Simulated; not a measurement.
## In: competing structures

Theory: DFT PBE, scalar-relativistic, plane waves, PAW. All cells share a 420 eV cutoff and Γ-centred k meshes spaced at most 0.3 Å⁻¹ (0.19 for metals, 2π included).

These are static lattice energies at zero pressure. Only the structures computed here compete, so a lower one can exist. For metals, differences of a few meV/atom aren't resolved. No run is spin-polarised.

| # | started from | space group | atoms | V (Å³/atom) | ΔE (meV/atom) | gap on mesh (eV) |
| --- | --- | --- | --- | --- | --- | --- |
| 1 | fcc type | Fm-3m (No. 225) | 1 | 27.5 | 0 | 0.00 |
| 2 | sites of a reported O cell, changed | I4/mmm (No. 139) | 1 | 27.5 | 2 | 0.00 |
| 3 | database cell | P6_3/mmc (No. 194) | 4 | 27.5 | 2 | 0.00 |
| 4 | database cell | R-3m (No. 166) | 3 | 27.6 | 5 | 0.00 |
| 5 | database cell | P6_3/mmc (No. 194) | 2 | 27.7 | 7 | 0.00 |
| 6 | a random cell | I4/mmm (No. 139) | 1 | 27.7 | 12 | 0.00 |
| 7 | database cell | Im-3m (No. 229) | 1 | 27.9 | 14 | 0.00 |
| 8 | database cell | I-43m (No. 217) | 29 | 27.9 | 16 | 0.00 |
| 9 | sites of a reported O cell, changed | R-3m (No. 166) | 2 | 27.9 | 18 | 0.00 |
| 10 | omega type | P6/mmm (No. 191) | 3 | 28.0 | 23 | 0.00 |
| 11 | black phosphorus type, changed | Fmmm (No. 69) | 2 | 28.1 | 24 | 0.00 |
| 12 | beta-tungsten (A15) type | Pm-3n (No. 223) | 8 | 28.2 | 41 | 0.00 |
| 13 | simple hexagonal type | P6/mmm (No. 191) | 1 | 28.5 | 50 | 0.00 |
| 14 | alpha-gallium type | Cmce (No. 64) | 4 | 30.5 | 65 | 0.00 |
| 15 | beta-tin type | I4_1/amd (No. 141) | 2 | 28.8 | 68 | 0.00 |
| 16 | a random cell | R32 (No. 155) | 5 | 30.2 | 72 | 0.00 |
| 17 | a random cell | C2/m (No. 12) | 2 | 31.7 | 75 | 0.00 |
| 18 | sites of a reported K cell, changed | P4/mmm (No. 123) | 5 | 30.3 | 93 | 0.00 |
| 19 | simple cubic type | Pm-3m (No. 221) | 1 | 29.4 | 95 | 0.00 |
| 20 | alpha-boron type | R-3m (No. 166) | 12 | 34.9 | 138 | 0.00 |
| 21 | sites of a reported Si cell | Ia-3 (No. 206) | 8 | 33.3 | 253 | 0.00 |
| 22 | diamond type | Fd-3m (No. 227) | 2 | 38.3 | 339 | 0.00 |

The first two are tied within the noise. The first: Space group Fm-3m (No. 225), cubic, a = 4.790 Å. In has 12 In at 3.39 Å.

```cif
data_structure
_symmetry_space_group_name_H-M 'Fm-3m'
_symmetry_Int_Tables_number 225
_cell_length_a 4.7899
_cell_length_b 4.7899
_cell_length_c 4.7899
_cell_angle_alpha 90.000
_cell_angle_beta 90.000
_cell_angle_gamma 90.000
_cell_volume 109.90
loop_
_atom_site_label
_atom_site_type_symbol
_atom_site_symmetry_multiplicity
_atom_site_Wyckoff_symbol
_atom_site_fract_x
_atom_site_fract_y
_atom_site_fract_z
_atom_site_occupancy
In1 In 4 a 0.00000 0.00000 0.00000 1
```

The second: Space group I4/mmm (No. 139), tetragonal, a = 3.416 Å, c = 4.711 Å. In is coordinated by 12 In at 3.37–3.42 Å.

Time and hardware: 42 of the runs behind this (PBE cell relaxation) needed 4 s to 9.6 min of wall time each (median 85 s), on 1 to 4 threads of various AMD EPYC and Arm Neoverse processors (where recorded). Some hosts were shared, and the program was a development build.
